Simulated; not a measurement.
# SrP$_{2}$Rh$_{2}$: what changed settings do

All trials start from this input:

```yaml
crystal:
  lattice:
    - [-1.9614626512, 1.9614626512, 5.9976220389]
    - [1.9614626512, -1.9614626512, 5.9976220389]
    - [1.9614626512, 1.9614626512, -5.9976220389]
  atoms:
    - { symbol: Sr, position: [0.0, 0.0, 0.0] }
    - { symbol: P, position: [0.64243323, 0.64243323, 0.0] }
    - { symbol: P, position: [0.35756677, 0.35756677, 0.0] }
    - { symbol: Rh, position: [0.25, 0.75, 0.5] }
    - { symbol: Rh, position: [0.75, 0.25, 0.5] }
basis:
  ecutwfc: 420
kpoints:
  mp_grid: { grid: [6, 6, 6] }
hamiltonian:
  xc: pbe
scf:
  occupations: { method: gaussian, width: 0.1 }
output:
  forces: true
  stress: true
  eigenvalues: true
```

Command:

```bash
dft run input.yaml --threads 1 --pin off --max-ram 1331MiB --backend cpu --events-out ev --progress --plain --runs-dir out
```

The run converges in 9 SCF iterations on 30 irreducible k-points: pressure 2.10 GPa, largest force 0.324 eV/Å, no gap.

These settings were drawn at random to show what each does; none of the numbers is a converged property of the crystal. Each trial's input is given as a difference from the reference's; energies are extrapolated to zero smearing where there is one, and pressure is positive in compression. Charged cells sit in a uniform background, and their pressures hang on that convention.

Trial 1:

```diff
 kpoints:
-  mp_grid: { grid: [6, 6, 6] }
+  mp_grid: { kspacing: 0.96 }
 scf:
-  occupations: { method: gaussian, width: 0.1 }
+  occupations: { method: gaussian }
```

What happens?

The run converges in 7 SCF iterations on 6 irreducible k-points: energy 7.11 meV per atom above the reference, pressure 2.18 GPa, largest force 0.182 eV/Å, no gap.

Trial 2 (one atom moved):

```diff
 crystal:
   atoms:
-    - { symbol: Sr, position: [0.0, 0.0, 0.0] }
+    - { symbol: Sr, position: [0.0166732747, 0.0166732747, 0.0] }
 kpoints:
-  mp_grid: { grid: [6, 6, 6] }
+  mp_grid: { kspacing: 1.2 }
 hamiltonian:
-  xc: pbe
+  xc: pbesol
 scf:
-  occupations: { method: gaussian, width: 0.1 }
+  occupations: { method: gaussian, width: "0.01 Ry" }
+  convergence: { dr2_threshold: "1e-13 eV" }
```

What happens?

The run converges in 12 SCF iterations on 4 irreducible k-points: pressure -2.25 GPa, largest force 1.671 eV/Å, no gap.

Trial 3:

```diff
 kpoints:
-  mp_grid: { grid: [6, 6, 6] }
+  mp_grid: { grid: [4, 4, 4] }
 scf:
+  n_extra_bands: 0
+  max_iter: 60
 output:
-  forces: true
+  forces: false
```

What happens?

The program refuses the input:

```text
Error: inconsistent input (scf.n_extra_bands, scf.occupations.method): n_bands = 27 leaves no empty band above the 27 bands per channel that the deck's 54 electrons occupy, and the occupations search for the Fermi level (a smearing at a finite width, or tetrahedra): a level found among occupied bands alone can fill a metal as an insulator …
```

Next try, with these keys changed back:

```diff
 scf:
-  n_extra_bands: 0
```

The run converges in 7 SCF iterations on 13 irreducible k-points: energy 3.83 meV per atom above the reference, pressure 2.39 GPa, no gap.

Trial 4:

```diff
 kpoints:
-  mp_grid: { grid: [6, 6, 6] }
+  mp_grid: { grid: [1, 7, 7] }
```

What does the program give?

The run converges in 7 SCF iterations on 16 irreducible k-points: energy 40.7 meV per atom below the reference, pressure 1.14 GPa, largest force 0.345 eV/Å, no gap. It warns that the mesh lowers the symmetry.

Trial 5:

```diff
 hamiltonian:
-  xc: pbe
+  xc: rpbe
+  dispersion: d4
```

What happens?

The run converges in 7 SCF iterations on 30 irreducible k-points: pressure -2.37 GPa, largest force 0.297 eV/Å, no gap. Forces of RPBE on these PAW sets can be off by 10 %.

Trial 6:

```diff
+total_charge: -1
```

What happens?

The run converges in 10 SCF iterations on 30 irreducible k-points: pressure -2.18 GPa (with the neutralising background of the charged cell), largest force 0.821 eV/Å, no gap.

Trial 7:

```diff
 kpoints:
-  mp_grid: { grid: [6, 6, 6] }
+  mp_grid: { kspacing: 1.2 }
 hamiltonian:
-  xc: pbe
+  xc: revpbe
 scf:
-  occupations: { method: gaussian, width: 0.1 }
+  occupations: { method: cold, width: -0.1 }
+  max_iter: 60
```

What happens?

The program refuses the input:

```text
Error: invalid value for `scf.occupations.width`: must be finite and ≥ 0; got -0.1 eV
```

Next try, with these keys changed back:

```diff
 scf:
-  occupations: { method: cold, width: -0.1 }
+  occupations: { method: gaussian, width: 0.1 }
```

The run converges in 8 SCF iterations on 4 irreducible k-points: pressure 4.02 GPa, largest force 1.091 eV/Å, no gap. Forces of revPBE on these PAW sets can be off by 10 %.

Trial 8:

```diff
 basis:
+  xc_grid: 1
```

What happens?

The run converges in 9 SCF iterations on 30 irreducible k-points: the reference's energy to 0.01 meV per atom, pressure 2.10 GPa, largest force 0.324 eV/Å, no gap.

Wall times with 5 atoms in the input, where recorded: revPBE single point, 3 s; PBEsol single point, 3.6 s; PBE single point (6 runs), 3.1 to 14 s each; RPBE+D4 single point, 10 s. They ran on one thread (processor not recorded). Each time covers all that its run computed. The program was a development build.
